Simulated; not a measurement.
La3Si2S8I, one structure, two calculations

Cell: a measured structure from the Crystallography Open Database (COD), its atoms then relaxed with PBE in this cell.

Space group C2/c (No. 15); a = 16.1100, b = 7.9175, c = 10.9310 Å, β = 97.94°.

| site | Wyckoff | site symmetry | x | y | z |
| --- | --- | --- | --- | --- | --- |
| La1 | 8f | 1 | 0.1978 | 0.1208 | 0.1803 |
| La5 | 4e | 2 | 0.5000 | 0.0938 | 0.2500 |
| Si | 8f | 1 | 0.6599 | 0.9630 | 0.5303 |
| S11 | 8f | 1 | 0.6449 | 0.7561 | 0.6481 |
| S15 | 8f | 1 | 0.7815 | 0.0690 | 0.5856 |
| S19 | 8f | 1 | 0.5684 | 0.1528 | 0.5439 |
| S23 | 8f | 1 | 0.6500 | 0.8985 | 0.3404 |
| I | 4e | 2 | 0.5000 | 0.4864 | 0.7500 |

One atom of each set is listed; the run and its k-mesh use a cell of 28 atoms with edges of 8.98, 8.98, 10.93 Å.

First run. All values are calculated (DFT, PBE, plane waves and PAW, scalar-relativistic, 420 eV cutoff, Γ-centred 4×4×3 k-points, Fermi–Dirac smearing 0.02 eV), not measured.

```
site  V_zz (10²¹ V/m²)     η
 La1             -6.86  0.88
 La5            -11.01  0.38
  Si             -0.86  0.43
 S11              9.68  0.18
 S15              7.96  0.36
 S19              9.11  0.25
 S23              9.08  0.16
   I             -21.4  0.42
```

Second run. The same atoms and settings, except that the functional is r2SCAN and the cutoff is 500 eV.

Question: Given the first result, estimate the second.

Answer: 

| site | V_zz | η | change of V_zz |
| --- | --- | --- | --- |
| La1 | -6.81 | 0.92 | +0.05 |
| La5 | -11.01 | 0.39 | 0.00 |
| Si | -0.87 | 0.48 | -0.01 |
| S11 | 9.76 | 0.16 | +0.08 |
| S15 | 8.22 | 0.32 | +0.26 |
| S19 | 9.39 | 0.22 | +0.28 |
| S23 | 9.12 | 0.15 | +0.04 |
| I | -18.92 | 0.41 | +2.45 |

The largest change of V_zz is on I, from -21.4 to -18.92. In per cent, |V_zz| changes by -1 to 0 on La, 0 on Si, 0 to +3 on S, -11 on I (all sites that start above 0.5).

Without spin–orbit coupling the gradients at and beside I can be off by some per cent, at some sites by more.
For the second run: The largest force is 0.3 eV/Å, so the atoms aren't at the calculated equilibrium and relaxing them would move these values. With these PAW files V_zz is typically within 2 to 3 % of all-electron values, but misses above 10 % occur on I.

Timing: of two timed runs behind this (inputs of 28 atoms), the shorter needed 5.2 min of wall time and the longer 5.4 min, on one thread of Intel Xeon Platinum 8488C (Sapphire Rapids). Launch command: `dft run input.yaml --threads 1 --pin off --max-ram 3072MiB --backend cpu --events-out ev --progress --plain --runs-dir out`. The hosts were shared, so the times are rough. The program was a development build.
